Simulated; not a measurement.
# MgZn2 (P1): convergence with k mesh

Aim: find how far k mesh must go before the results for MgZn2 settle, at PBEsol. This setting moves, with any that are tied to it; all else stays.

Program: an electronic-structure code. These are calculated values, not measurements. Logs are shortened: lines on timing, memory, paths and dates and some standing lists are left out, and cuts for length are marked.

### Step 1. The cell of the first run

The typed cell holds 6 atoms: a = 2.948 Å, b = 2.948 Å, c = 13.851 Å, α = 90.00°, β = 90.00°, γ = 120.00°.

The cell comes from a database or a generator and needn't be the stable form of this composition.

The cell isn't the ideal one: atoms moved at random, drawn with an rms of 0.05 Å.

### Step 2. With k mesh 3 × 3 × 1

File input.yaml:

```yaml
crystal:
  lattice:
    - [2.9478741982, 0.0, 0.0]
    - [-1.4739370991, 2.5529339428, 0.0]
    - [0.0, 0.0, 13.851021]
  atoms:
    - { symbol: Zn, position: [0.653501, 0.324051, 0.156363] }
    - { symbol: Zn, position: [0.659703, 0.332484, 0.503303] }
    - { symbol: Zn, position: [0.663671, 0.32081, 0.844521] }
    - { symbol: Zn, position: [0.016649, 0.001039, 0.001378] }
    - { symbol: Mg, position: [0.013556, 0.015558, 0.328579] }
    - { symbol: Mg, position: [-0.009203, 0.007176, 0.668513] }
hamiltonian:
  xc: pbesol
  pseudopotentials: { kind: paw }
kpoints:
  mp_grid: { grid: [3, 3, 1] }
scf:
  occupations: { method: fermi_dirac, width: 0.1 }
output:
  forces: true
  stress: true
  eigenvalues: true
```

Potentials or basis: built-in PAW.

Run with:

```
> dft run input.yaml --threads 2 --pin off --max-ram 5632MiB --backend cpu --events-out ev --progress --plain --runs-dir out
```

Run time: 1.3 s. Hardware: 2 threads of Arm Neoverse V2, shared host; peak memory 0.31 GiB.

Results:

| Item | Value |
| --- | --- |
| Free energy | -16946.0966 eV |
| Pressure | -1.5 GPa |
| Largest force | 0.232 eV/Å |
| Band gap on the k mesh | none (metal or under the smearing width) |

### Step 3. With k mesh 4 × 4 × 1

input.yaml, as its differences from that of step 2:

```diff
@@ -16,3 +16,3 @@
 kpoints:
-  mp_grid: { grid: [3, 3, 1] }
+  mp_grid: { grid: [4, 4, 1] }
 scf:
```

Potentials or basis: built-in PAW.

Run with:

```
> dft run input.yaml --threads 2 --pin off --max-ram 5632MiB --backend cpu --events-out ev --progress --plain --runs-dir out
```

It took 1.9 s on 2 threads of Arm Neoverse V2, shared host; peak memory 0.32 GiB.

What came out:

| Quantity | Value |
| --- | --- |
| Free energy | -16947.6245 eV |
| Pressure | -3.7 GPa |
| Largest force | 0.419 eV/Å |
| Band gap on the k mesh | none (metal or under the smearing width) |

### Step 4. With k mesh 5 × 5 × 1

input.yaml, as its differences from that of step 3:

```diff
@@ -16,3 +16,3 @@
 kpoints:
-  mp_grid: { grid: [4, 4, 1] }
+  mp_grid: { grid: [5, 5, 1] }
 scf:
```

Run with:

```
> dft run input.yaml --threads 2 --pin off --max-ram 5632MiB --backend cpu --events-out ev --progress --plain --runs-dir out
```

It took 2.7 s on 2 threads of Arm Neoverse V2, shared host; peak memory 0.33 GiB.

What came out:

```yaml
Free_energy: -16947.5628 eV
Pressure: -3.0 GPa
Largest_force: 0.277 eV/Å
Band_gap_on_the_k_mesh: none (metal or under the smearing width)
```

### Step 5. With k mesh 6 × 6 × 2

input.yaml, as its differences from that of step 4:

```diff
@@ -16,3 +16,3 @@
 kpoints:
-  mp_grid: { grid: [5, 5, 1] }
+  mp_grid: { grid: [6, 6, 2] }
 scf:
```

Run with:

```
> dft run input.yaml --threads 2 --pin off --max-ram 5632MiB --backend cpu --events-out ev --progress --plain --runs-dir out
```

Run time: 7.3 s. Hardware: 2 threads of Arm Neoverse V2, shared host; peak memory 0.39 GiB.

What came out:

| Item | Value |
| --- | --- |
| Free energy | -16947.2506 eV |
| Pressure | -2.8 GPa |
| Largest force | 0.334 eV/Å |
| Band gap on the k mesh | none (metal or under the smearing width) |

### Step 6. With k mesh 8 × 8 × 2

input.yaml, as its differences from that of step 5:

```diff
@@ -16,3 +16,3 @@
 kpoints:
-  mp_grid: { grid: [6, 6, 2] }
+  mp_grid: { grid: [8, 8, 2] }
 scf:
```

Potentials or basis: built-in PAW.

Run with:

```
> dft run input.yaml --threads 2 --pin off --max-ram 5632MiB --backend cpu --events-out ev --progress --plain --runs-dir out
```

Wall time 14 s (2 threads of Arm Neoverse V2, shared host); peak memory 0.46 GiB.

Results (log left out):

```yaml
Free_energy: -16947.5217 eV
Pressure: -3.1 GPa
Largest_force: 0.221 eV/Å
Band_gap_on_the_k_mesh: none (metal or under the smearing width)
```

### Step 7. With k mesh 9 × 9 × 2

input.yaml, as its differences from that of step 6:

```diff
@@ -16,3 +16,3 @@
 kpoints:
-  mp_grid: { grid: [8, 8, 2] }
+  mp_grid: { grid: [9, 9, 2] }
 scf:
```

Run with:

```
> dft run input.yaml --threads 2 --pin off --max-ram 5632MiB --backend cpu --events-out ev --progress --plain --runs-dir out
```

Wall time 17 s (2 threads of Arm Neoverse V2, shared host); peak memory 0.49 GiB.

The run converged. Its results:

```yaml
Free_energy: -16947.3705 eV
Pressure: -3.1 GPa
Largest_force: 0.276 eV/Å
Band_gap_on_the_k_mesh: none (metal or under the smearing width)
```

### Step 8. With k mesh 12 × 12 × 3

input.yaml, as its differences from that of step 7:

```diff
@@ -16,3 +16,3 @@
 kpoints:
-  mp_grid: { grid: [9, 9, 2] }
+  mp_grid: { grid: [12, 12, 3] }
 scf:
```

Run with:

```
> dft run input.yaml --threads 2 --pin off --max-ram 5632MiB --backend cpu --events-out ev --progress --plain --runs-dir out
```

Wall time 45 s (2 threads of Arm Neoverse V2, shared host); peak memory 0.82 GiB.

It converged, with:

```yaml
Free_energy: -16947.4282 eV
Pressure: -3.0 GPa
Largest_force: 0.269 eV/Å
Band_gap_on_the_k_mesh: none (metal or under the smearing width)
```

### Step 9. With k mesh 14 × 14 × 3

input.yaml, as its differences from that of step 8:

```diff
@@ -16,3 +16,3 @@
 kpoints:
-  mp_grid: { grid: [12, 12, 3] }
+  mp_grid: { grid: [14, 14, 3] }
 scf:
```

Potentials or basis: built-in PAW.

Run with:

```
> dft run input.yaml --threads 2 --pin off --max-ram 5632MiB --backend cpu --events-out ev --progress --plain --runs-dir out
```

Wall time 60 s (2 threads of Arm Neoverse V2, shared host); peak memory 1 GiB.

It converged, with:

```yaml
Free_energy: -16947.4208 eV
Pressure: -3.0 GPa
Largest_force: 0.273 eV/Å
Band_gap_on_the_k_mesh: none (metal or under the smearing width)
```

### Step 10. With k mesh 17 × 17 × 4

input.yaml, as its differences from that of step 9:

```diff
@@ -16,3 +16,3 @@
 kpoints:
-  mp_grid: { grid: [14, 14, 3] }
+  mp_grid: { grid: [17, 17, 4] }
 scf:
```

Potentials or basis: built-in PAW.

Run with:

```
> dft run input.yaml --threads 2 --pin off --max-ram 5632MiB --backend cpu --events-out ev --progress --plain --runs-dir out
```

Standard output:

```text
Warning: RAYON_NUM_THREADS=2 ignored (pool sized by the plan → 2); use --threads N
Engine: dft, aarch64-unknown-linux-gnu
Pseudopotentials: kind: paw
Pseudopotential: Zn, paw, valence charge 12, recommended cutoff 420 eV (normal), Zn.paw
Pseudopotential: Mg, paw, valence charge 10, recommended cutoff 420 eV (normal), Mg.paw
Functional definition: PBEsol
  exchange = pbesol_x
  correlation = pbesol_c
Crystal: 6 atoms, lattice volume = 104.239 Å³
Basis set: ecut = 420 eV, 2027 PW (Γ), exchange–correlation on 40×40×192 points (8 copies of the dense FFT grid, shifted against one another)
Bands: 41, of which v1, the nominal top of the filled ones, is band 34 counted from 1 (33 counted from 0)
Symmetry: 1 space group operations
Space group: P1 (ITA 1), of the structure as read, at distance tolerance 4.7e-5 Å
k-points: 579 of 1156 (time reversal used)
Non-local potential: Zn, projectors of the file, l = 0: 2, l = 1: 2, l = 2: 3, l = 3: 1
Non-local potential: Mg, projectors of the file, l = 0: 3, l = 1: 2, l = 2: 1
PAW form: soft (Blöchl's): semilocal exchange-correlation on the pseudo side does not see the compensation charge
PAW frozen core: Zn, regenerated for the run's functional, and the local potential with it (the file was generated under x = pbe(κ = 0.804, μ = 0.2195149727645171), c = pbe(β = 0.06672455060314922))
PAW frozen core: Mg, regenerated for the run's functional, and the local potential with it (the file was generated under x = pbe(κ = 0.804, μ = 0.2195149727645171), c = pbe(β = 0.06672455060314922))
PAW one-centre angular grid: Zn, 590 points (default); XC on 64 Gauss nodes
[... 26 lines left out ...]
  E_local      = -9790.060923  (includes V_loc(G=0)·N_el)
  E_nonlocal   = 2640.814214
  E_hartree    = 3914.083072
  E_xc         = -600.518924
  E_vxc        = -284.710876  (∫ρ·V_xc dr)
  E_paw        = -7714.326375  (= ΣΔE_a)
  E_vpaw       = -1618.424389  (= ΣTr[D̂ρ^β])
  E_aug_tail   = -0.001462  (compensation charges beyond the density's cutoff)
  E_ewald      = -6074.626424
  E_core_change = 3.307144  (= ΣΔE_core)
  E_smearing   = -0.066260  (= −TS)
  E_closure    = 0.000000  (closes the sum)
  Σ components = -16947.417793   (vs F -16947.417793, Δ=0.00e0)
--- Forces (eV/Å), atoms counted from 1 ---
  atom   1  Zn     0.04895288     0.03745598    -0.09796671
  atom   2  Zn     0.00452602     0.02687523    -0.22519938
  atom   3  Zn    -0.00561432     0.02980392     0.06787023
  atom   4  Zn    -0.04603419    -0.02137515    -0.04460366
  atom   5  Mg    -0.03560090    -0.04366401     0.02264782
  atom   6  Mg     0.03377151    -0.02909568     0.27724971
  max |Σ_I F_I| component: 1.98e-6 eV/Å
--- Stress (GPa, compression-positive) ---
       -1.800830      -0.027965       0.003195
       -0.027965      -1.918154      -0.012290
        0.003195      -0.012290      -5.126264
  P = ⅓ Tr σ = -2.9484 GPa (-29.484 kbar)
--- Band table (eV; the first three rows and the last of 579) ---
  k-point 0: bands = ["-66.7604", "-66.7400", "-33.6935", "-33.6788", "-33.6752", "-33.6738", "-33.6581", "-33.6555", "-0.6356", "0.3690", "0.5558", "0.8124", "1.2282", "1.3024", "1.3055", "1.3155", "1.3353", "1.3435", "1.4341", "1.4646", "1.4795", "1.5022", "1.5027", "1.5661", "1.6042", "1.7205", "1.7236", "1.7580", "1.7680", "1.8415", "1.8780", "3.1916", "3.3429", "6.6789", "7.8230", "12.3199", "13.1788", "19.3867", "19.6207", "20.9900", "21.0519"]
  k-point 1: bands = ["-66.7604", "-66.7400", "-33.6935", "-33.6788", "-33.6752", "-33.6738", "-33.6581", "-33.6555", "-0.6256", "0.2374", "0.6923", "0.8119", "1.2118", "1.3045", "1.3055", "1.3257", "1.3353", "1.3836", "1.4644", "1.4667", "1.5021", "1.5027", "1.5093", "1.5665", "1.6042", "1.7205", "1.7236", "1.7580", "1.7680", "1.8416", "1.8780", "2.5731", "4.0918", "5.9864", "8.5983", "11.2327", "14.3315", "17.7847", "21.0361", "21.0900", "21.2547"]
  k-point 2: bands = ["-66.7604", "-66.7400", "-33.6935", "-33.6788", "-33.6752", "-33.6738", "-33.6581", "-33.6555", "-0.6148", "0.1589", "0.7712", "0.8100", "1.2031", "1.3047", "1.3055", "1.3270", "1.3353", "1.3975", "1.4645", "1.4730", "1.5022", "1.5028", "1.5655", "1.6042", "1.6791", "1.7206", "1.7236", "1.7581", "1.7680", "1.8416", "1.8783", "2.1885", "4.9901", "5.0283", "9.6332", "10.0936", "15.5072", "16.5224", "21.1502", "21.1764", "21.1910"]
  k-point 578: bands = ["-66.7544", "-66.7340", "-33.7330", "-33.7149", "-33.6940", "-33.6856", "-33.6719", "-33.6658", "0.8484", "0.8610", "0.9239", "1.1380", "1.1596", "1.2233", "1.2755", "1.2889", "1.3602", "1.5470", "1.5835", "1.5939", "1.6391", "1.7510", "1.7813", "1.8159", "1.8369", "1.8839", "1.9029", "1.9045", "4.5035", "5.0904", "5.7738", "6.9993", "7.3005", "7.6879", "8.5360", "9.0073", "10.0731", "10.6617", "11.5243", "12.6005", "13.8130"]
```

Wall time 2 min (2 threads of Arm Neoverse V2, shared host); peak memory 1.7 GiB.

What came out:

```yaml
Free_energy: -16947.4178 eV
Pressure: -2.9 GPa
Largest_force: 0.281 eV/Å
Band_gap_on_the_k_mesh: none (metal or under the smearing width)
```

### Step 11. The series at a glance

| k mesh | energy less the tightest run, at zero smearing (meV/atom) | pressure (GPa) | largest force (eV/Å) | SCF cycles | CPU time (s) | peak memory (GiB) |
| --- | --- | --- | --- | --- | --- | --- |
| 3 × 3 × 1 | 221.52 | -1.45 | 0.232 | 9 | 2.4 | 0.31 |
| 4 × 4 × 1 | -34.23 | -3.68 | 0.419 | 9 | 3.7 | 0.32 |
| 5 × 5 × 1 | -26.54 | -3.01 | 0.277 | 9 | 5.3 | 0.33 |
| 6 × 6 × 2 | 28.25 | -2.81 | 0.334 | 8 | 14 | 0.39 |
| 8 × 8 × 2 | -19.50 | -3.09 | 0.221 | 10 | 28 | 0.46 |
| 9 × 9 × 2 | 8.86 | -3.07 | 0.276 | 9 | 34 | 0.49 |
| 12 × 12 × 3 | -2.40 | -3.04 | 0.269 | 9 | 89 | 0.82 |
| 14 × 14 × 3 | -0.64 | -2.98 | 0.273 | 9 | 120 | 1 |
| 17 × 17 × 4 | 0.00 | -2.95 | 0.281 | 9 | 230 | 1.7 |

Against the tightest run, the energy stays within 1 meV/atom from 14 × 14 × 3 on; the pressure stays within 0.1 GPa from 12 × 12 × 3 on. Not settled before the last step: the largest force (to 0.005 eV/Å). Meshes of other sizes hit other points, so gaps and Fermi surfaces needn't settle smoothly. The tightest run that finished is the yardstick and may itself not be fully converged.

Caveats: the PAW data sets come from PBE, with cores solved anew for the run's functional, which leaves a small shift of forces and pressure.
